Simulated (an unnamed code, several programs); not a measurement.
A 7-atom cell of K2Sn2O3 started from a crystallographic database, relaxed with PBE in the unnamed code (plane waves, PAW): space group R-3m (No. 166), trigonal; a = 6.137 Å, c = 14.443 Å in the conventional setting, 22.43 Å³ an atom. Around K lie 6 O at 2.99 Å; around K lie 6 O at 3.07 Å; around Sn lie 3 O at 2.07 Å; around O lie 2 Sn at 2.07 Å and 4 K at 2.99–3.07 Å. The cell was then scaled with its shape and fractional coordinates held, which makes it stiffer than a relaxed compression. Calculated for a static, non-magnetic cell.

```
V (Å³/atom)  E (meV/atom)
     21.085         15.19
     22.431          0.00
     23.104          2.96
     23.777         11.60
```

Problem. Pass a cubic E = c₀ + c₁u + c₂u² + c₃u³, with u = V − 22.599 Å³, through these points.

Solution. c₀ = 0.15, c₁ = +2.111, c₂ = 7.113, c₃ = -0.5563 (meV and Å³).

Problem. Where is the minimum, and what bulk modulus follows?

Solution. dE/du = 0 at u = -0.146, so V₀ = 22.45 Å³. B = V₀ d²E/dV² = 22.45 × (2c₂ + 6c₃u) = 22.45 × 14.713 = 330 meV/Å³, and 1 meV/Å³ is 0.16022 GPa: 53 GPa. A third-order Birch-Murnaghan fit to all five points gives 22.45 Å³ and 53 GPa.

Problem. Predict the energy and the pressure at the withheld volume, 21.758 Å³.

Solution. With u = -0.841: E ≈ 3.74 meV and P = −dE/dV ≈ +1.77 GPa. The run gives 3.64 meV and, from its stress, +1.76 GPa.

Time and hardware: 5 of the runs behind this (PBE single point; inputs of 7 atoms) took 2.7 to 2.9 s of wall time each (median 2.8 s), on 2 threads of Arm Neoverse V1. Launch command: `dft run input.yaml --threads 2 --pin off --max-ram 3686MiB --backend cpu --events-out ev --progress --plain --runs-dir out`. The hosts were shared with other jobs. The unnamed code was a development build.
